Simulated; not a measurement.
**MnCdSe2: properties at the relaxed cell**

One table from this session's results is given with a row withheld; the runs are named, their logs left out.

Program: an electronic-structure code. Level of theory: DFT PBE, scalar-relativistic, plane waves, PAW. These are calculated values, not measurements.

### Starting point

It takes space group P3m1 (No. 156, trigonal). Conventional cell: a = 4.290 Å, b = 4.290 Å, c = 6.950 Å, α = 90.00°, β = 90.00°, γ = 120.00°. Mn (site symmetry 3m) has 4 Se at 2.54 to 2.59 Å as nearest neighbours. Cd (site symmetry 3m) has 4 Se at 2.67 to 2.68 Å as nearest neighbours. Around Se (site symmetry 3m) lie 3 Mn at 2.59 Å and 1 Cd at 2.68 Å. Se (site symmetry 3m) has 1 Mn at 2.54 Å and 3 Cd at 2.67 Å as nearest neighbours.

As a file:

```
CELL_PARAMETERS angstrom
4.29036 0.00000 0.00000
-2.14518 3.71556 0.00000
0.00000 0.00000 6.94960
ATOMIC_POSITIONS crystal
Mn 0.66667 0.33333 0.99598
Cd 0.00000 0.00000 0.50337
Se 0.00000 0.00000 0.88924
Se 0.66667 0.33333 0.36141
```

It goes back to an entry of the Materials Project, which need not be the stable form.

This cell was relaxed beforehand with the same method: volume 27.70 Å³/atom, gap on the mesh 0.19 eV, site moments up to 4.2 μB.

Set-up of the first run:

input.yaml reads:

```yaml
crystal:
  lattice:
    - [4.2470239678, 0.0, 0.0]
    - [-2.1235119839, 3.6780306466, 0.0]
    - [0.0, 0.0, 6.8794015022]
  atoms:
    - { symbol: Mn, position: [0.6666666667, 0.3333333333, 0.9959825838], spin: 4.67 }
    - { symbol: Cd, position: [0.0, 0.0, 0.5033660103] }
    - { symbol: Se, position: [0.0, 0.0, 0.8892437044] }
    - { symbol: Se, position: [0.6666666667, 0.3333333333, 0.3614067015] }
basis:
  ecutwfc: 420
kpoints:
  mp_grid: { grid: [9, 9, 6] }
hamiltonian:
  xc: pbe
scf:
  occupations: { method: gaussian, width: 0.01 }
output:
  forces: true
  stress: true
  eigenvalues: true
  populations: true
magnetization:
  spin_polarized: true
relax:
  adjacent_minimum: "off"
  f_tol: 0.01
  max_steps: 30
  cell: { stress_tol: 0.1, fix: [volume] }
```

Steps of the session up to this table: Volume × 0.97; The cell scaled to 1.03 of its volume; The cell scaled to 0.94 of its volume; The cell scaled to 1.06 of its volume; The cell scaled to 0.91 of its volume; Point at V/V0 = 1.10.

One table of the session follows, with a row left open; its other results are not shown here.

It belongs to the step «Fit of the equation of state». 

| volume (Å³/atom) | energy above the lowest point (meV/atom) | pressure (GPa) | gap on the mesh (eV) | largest moment (μB) |
| --- | --- | --- | --- | --- |
| 25.203 | 38.8 | 5.46 | 0.23 | 4.13 |
| 26.034 | 16.2 | 3.32 | 0.22 | 4.17 |
| 26.865 | ? | ? | ? | ? |
| 27.696 | 0.0 | -0.02 | 0.19 | 4.25 |
| 28.527 | 3.6 | -1.33 | 0.17 | 4.28 |
| 29.358 | 13.5 | -2.44 | 0.14 | 4.31 |
| 30.466 | 34.8 | -3.67 | 0.11 | 4.34 |

**Question.** Estimate the row for volume (Å³/atom) = 26.865.

Worked estimate for «energy above the lowest point (meV/atom)». A straight line through the neighbours (26.034, 16.2) and (27.696, 0.0) gives 16.2 + (0.0 − 16.2) × (26.865 − 26.034) / (27.696 − 26.034) = 8.1; a parabola fitted to 4 rows on both sides gives 3.7.

As computed: energy above the lowest point (meV/atom): 3.8; pressure (GPa): 1.51; gap on the mesh (eV): 0.20; largest moment (μB): 4.21. In «energy above the lowest point (meV/atom)» the line misses by +4.3 and the parabola by -0.1.

Wall-clock times with 4 atoms in the input, where recorded: PBE fixed-volume relaxation (6 runs), 93 s to 2.5 min each; PBE cell relaxation, 2.3 min. They ran on one thread (processor not recorded). The times give a sense of scale, and aren't a controlled comparison. The program was a development build.
